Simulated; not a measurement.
**Clamped-ion strain scan in CsCdF3**

All numbers below come from DFT PBEsol, scalar-relativistic, plane waves, PAW. Settings: plane waves to 420 eV, k-mesh 6×6×6 (Γ-centred), Gaussian smearing 0.05 eV. Spin–orbit coupling is left out, which matters for the heavy elements here. No spin polarisation. Energies are free energies at this smearing, counted from the undisturbed cell; pressure is positive in compression.

Reference structure (as given, not relaxed at this level; it stands at -1.0 GPa, and it needn't be the usual structure):

```xyz
5
Lattice="4.4868 0.0000 0.0000 0.0000 4.4868 0.0000 0.0000 0.0000 4.4868" Properties=species:S:1:pos:R:3 pbc="T T T"
Cs    0.0000    0.0000    0.0000
Cd    2.2434    2.2434    2.2434
F     0.0000    2.2434    2.2434
F     2.2434    0.0000    2.2434
F     2.2434    2.2434    0.0000
```

The cell is strained by ε times the Voigt pattern (1, -1, 0, 0, 0, 0) (xx, yy, zz, yz, xz, xy; engineering shear) with fractional coordinates fixed.

| ε | ΔE (meV/atom) | stress summed along the pattern (GPa, tension positive) | pressure (GPa) | gap on the mesh (eV) |
| --- | --- | --- | --- | --- |
| -0.1000 | 83.3 | ? | ? | 2.83 |
| -0.0500 | 18.8 | -6.89 | -0.2 | 3.01 |
| 0.0000 | 0.0 | 0.00 | -1.0 | 3.20 |
| 0.0125 | 1.1 | 1.64 | -1.0 | 3.15 |
| 0.0250 | 4.6 | 3.31 | -0.8 | 3.10 |
| 0.0375 | 10.4 | 5.05 | -0.5 | 3.05 |
| 0.0625 | 29.9 | 8.87 | 0.3 | 2.96 |
| 0.0750 | 44.1 | ? | ? | 2.92 |
| 0.0875 | 61.8 | 13.39 | 1.7 | 2.87 |

By symmetry 0.1000 repeats -0.1000, -0.0750 repeats 0.0750, 0.0500 repeats -0.0500, -0.0250 repeats 0.0250 in energy; the slope of the energy along the path changes sign there.

Give the withheld values.

stress summed along the pattern (GPa, tension positive) at ε = -0.1000: -16.02; pressure (GPa) at ε = -0.1000: 2.6; stress summed along the pattern (GPa, tension positive) at ε = 0.0750: 11.02; pressure (GPa) at ε = 0.0750: 0.9.

Run times: 9 of the runs behind this (PBEsol single point; inputs of 5 atoms) needed 6.3 to 20 s of wall time each (median 18 s), on one thread (processor not recorded). The program was a development build.
